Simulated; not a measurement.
The system is Al2O3.

```
Al O
1.0
     2.39880    1.38495    4.46271
    -2.39880    1.38495    4.46271
     0.00000   -2.76990    4.46271
Al O
4 6
Cartesian
  0.0000 0.0000 9.2806
  0.0000 0.0000 4.1075
  0.0000 0.0000 6.6941
  0.0000 0.0000 0.0000
  -0.6910 -1.2973 5.4640
  -1.4690 -0.0502 7.9241
  0.7780 -1.2471 7.9241
  -0.7780 1.2471 5.4640
  1.4690 0.0502 5.4640
  0.6910 1.2973 7.9241
```

Measurements of this composition are mostly on another form, of space group No. 167.

Base run:

- Program: an electronic-structure code
- Functional: r2SCAN
- Potentials or basis: built-in PAW
- Cutoff: 500 eV (not typed: the program's choice for these potentials)
- k mesh: 7 × 7 × 7
- Occupations: fermi-dirac, width 0.05 eV
- Spin: no spin polarisation

Its results: band gap on the k mesh 6.94 eV, indirect (least direct gap 6.95 eV); pressure 0.8 GPa; largest force 0.043 eV/Å.

Task: The run is repeated on the same cell with these changes: functional from r2SCAN to PBEsol; cutoff from 500 eV (not typed: the program's choice for these potentials) to 420 eV (not typed: the program's choice for these potentials). What comes out?

Result: Band gap on the k mesh 5.96 eV, indirect (least direct gap 5.98 eV); pressure 2.8 GPa; largest force 0.151 eV/Å.

r2SCAN gives the wider gap, since meta-GGAs in the generalised Kohn-Sham scheme recover part of the derivative discontinuity.

Caveats: the PAW data sets come from PBE, with cores solved anew for the run's functional, which leaves a small shift of forces and pressure.

Wall times with 10 atoms in the input: PBEsol band structure, 15 s; r2SCAN band structure, 24 s. They ran on 4 threads of Intel Xeon at 2.5 GHz (Skylake/Cascade Lake). Launch command: `dft run input.yaml --threads 4 --pin off --max-ram 11264MiB --backend cpu --events-out ev --progress --plain --runs-dir out`. The times give a sense of scale, and aren't a controlled comparison. The hosts were shared with other jobs. The program was a development build.
